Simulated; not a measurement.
# LaBi under changes of volume

One of the cells (35.368 Å³/atom); the others are scaled copies at fixed shape and fractional positions:

```
Bi La
1.0
     0.00000    3.28250    3.28250
     3.28250    0.00000    3.28250
     3.28250    3.28250    0.00000
Bi La
1 1
Direct
  0.50000 0.50000 0.50000
  0.00000 0.00000 0.00000
```

| Item | Value |
| --- | --- |
| Program | unnamed code |
| Functional | PBEsol |
| Potentials or basis | built-in PAW |
| Cutoff | 420 eV (not typed: the program's choice for these potentials) |
| k mesh | 7 × 7 × 7 |
| Occupations | fermi-dirac, width 0.05 eV |
| Spin | no spin polarisation |

```csv
volume (Å³/atom),energy over the lowest point (meV/atom),pressure (GPa)
33.246,21.04,3.5
33.954,8.49,2.2
34.661,?,?
35.368,0.00,-0.2
36.076,2.97,-1.2
36.783,10.09,-2.0
37.490,20.93,-2.8
```

What does the run at 34.661 Å³/atom give?

Energy over the lowest point 1.66 meV/atom; pressure 0.9 GPa.

Worked out: A Birch-Murnaghan fit of order 3 (a polynomial in V^(-2/3)) to the other rows has its minimum at 35.26 Å³/atom with B0 = V·E''(V) = 53 GPa and B' = 4.3. It gives 1.67 meV/atom at 34.661 Å³/atom, against the run's 1.66, and -dE/dV = 0.9 GPa, against 0.9.

Energies are extrapolated to zero smearing.

Caveats: the PAW data sets come from PBE, with cores solved anew for the run's functional, which leaves a small shift of forces and pressure.

Run times: 7 timed runs behind this (PBEsol single point; inputs of 2 atoms) took 2.3 to 3.6 s of wall time each (median 2.7 s), on one thread of Intel Xeon at 2.3 GHz. Launch command: `dft run input.yaml --threads 1 --pin off --max-ram 3584MiB --backend cpu --events-out ev --progress --plain --runs-dir out`. The hosts were shared, and the program was a development build.
